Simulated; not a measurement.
**Debugging a calculation of Ta$_{2}$Si**

The input below was meant for crystalline Ta$_{2}$Si, with PBEsol, plane waves and PAW.

```yaml
crystal:
  lattice:
    - [-5.835028628, 5.835028628, 4.768992642]
    - [5.835028628, -5.835028628, 4.768992642]
    - [5.835028628, 5.835028628, -4.768992642]
  atoms:
    - { symbol: Ta, position: [0.66359321, 0.83640679, 0.5] }
    - { symbol: Ta, position: [0.83640679, 0.33640679, 0.17281358] }
    - { symbol: Ta, position: [0.33640679, 0.16359321, 0.5] }
    - { symbol: Ta, position: [0.16359321, 0.66359321, 0.82718642] }
    - { symbol: Si, position: [0.25, 0.25, 0.0] }
    - { symbol: Si, position: [0.75, 0.75, 0.0] }
basis:
  ecutwfc: 420
kpoints:
  mp_grid: { grid: [4, 4, 4] }
hamiltonian:
  xc: pbesol
scf:
  occupations: { method: gaussian, width: 0.1 }
  max_iter: 91
output:
  forces: true
  stress: true
  eigenvalues: true
```

Command:

```bash
dft run input.yaml --threads 1 --pin off --max-ram 2560MiB --backend cpu --events-out ev --progress --plain --runs-dir out
```

Output, shortened (HF is the Harris–Foulkes energy, dr2 the density residual in eV):

```text
band count auto-derived: 43, from the close of a first SCF at 36 (N_el = 60.0; filled up to band 30; 36 by the electrons, moments and atoms)
Pseudopotential: Ta, paw, valence charge 13, recommended cutoff 420 eV (normal)
Pseudopotential: Si, paw, valence charge 4, recommended cutoff 420 eV (normal)
Crystal: 6 atoms, lattice volume = 649.490 Å³
Basis set: ecut = 420 eV, 12703 PW (Γ), exchange–correlation on 128×128×128 points (8 copies of the dense FFT grid, shifted against one another)
Bands: 36, of which v1, the nominal top of the filled ones, is band 30 counted from 1 (29 counted from 0)
Symmetry: 16 space group operations
Space group: I4/mcm (ITA 140), of the structure as read, at distance tolerance 8.7e-5 Å
k-points: 13 of 64
PAW frozen core: Ta, regenerated for the run's functional, and the local potential with it (the file was generated under x = pbe(κ = 0.804, μ = 0.2195), c = pbe(β = 0.0667))
PAW frozen core: Si, regenerated for the run's functional, and the local potential with it (the file was generated under x = pbe(κ = 0.804, μ = 0.2195), c = pbe(β = 0.0667))
Initial density: superposition of atomic densities, corrected by the library's trained network
SCF iter   1: HF=-40421.265269 eV  Δρ=8.26e-3  dr2=1.90e0
SCF iter   2: HF=-40421.314593 eV  Δρ=1.60e-2  dr2=1.97e0
SCF iter   3: HF=-40421.192947 eV  Δρ=8.82e-3  dr2=8.14e-1
SCF iter   4: HF=-40421.159158 eV  Δρ=2.44e-3  dr2=6.81e-2
   ...
SCF iter  23: HF=-40421.162983 eV  Δρ=2.72e-5  dr2=2.46e-5
SCF iter  24: HF=-40421.162982 eV  Δρ=1.65e-5  dr2=9.10e-6
SCF iter  25: F=-40421.162982 eV  HF=-40421.162983 eV  Δρ=3.34e-6  dr2=9.94e-8
SCF 1, on 36 bands, converged in 25 iterations: F = -40421.162982 eV; the run's SCF on all bands comes behind
The result of the SCF on 36 bands, without a stress, told ahead of the SCF on all bands, whose result is the run's:
SCF converged after 25 iterations
Free energy (F): -40421.162982 eV
E sigma→0 (E₀):  -40420.952981 eV
Entropy (-TS):   -0.420004 eV (-70.001 meV/atom)
Fermi energy:    -0.604375 eV
--- Forces (eV/Å), atoms counted from 1 ---
  atom   1  Ta    -0.12797389     0.12797389     0.00000000
  atom   2  Ta    -0.12797389    -0.12797389     0.00000000
  atom   3  Ta     0.12797389    -0.12797389    -0.00000000
  atom   4  Ta     0.12797389     0.12797389     0.00000000
  atom   5  Si    -0.00000000    -0.00000000     0.00000000
  atom   6  Si    -0.00000000    -0.00000000     0.00000000
```

Question: The run finished without an error. What is wrong all the same?

Answer: The fault is lattice vectors in bohr read as angstrom. Every length is 1.89 times too long, so the atoms are nearly free. The cure is the vectors in angstrom.

Fix (which also takes the mesh and iteration limit of the reference run):

```diff
 crystal:
   lattice:
-    - [-5.835028628, 5.835028628, 4.768992642]
-    - [5.835028628, -5.835028628, 4.768992642]
-    - [5.835028628, 5.835028628, -4.768992642]
+    - [-3.0877629443, 3.0877629443, 2.5236412193]
+    - [3.0877629443, -3.0877629443, 2.5236412193]
+    - [3.0877629443, 3.0877629443, -2.5236412193]
 kpoints:
-  mp_grid: { grid: [4, 4, 4] }
+  mp_grid: { grid: [10, 10, 10] }
 scf:
-  max_iter: 91
```

The mended run converges, with a pressure of -3.11 GPa, a largest force of 0.060 eV/Å. The faulty run's energy lay 8.61 eV per atom higher.

Time of the mended run: 40 s on 1 thread of Intel(R) Xeon(R) Processor @ 2.50GHz (Skylake/Cascade Lake), with other jobs on the host, peak memory 0.54 GiB.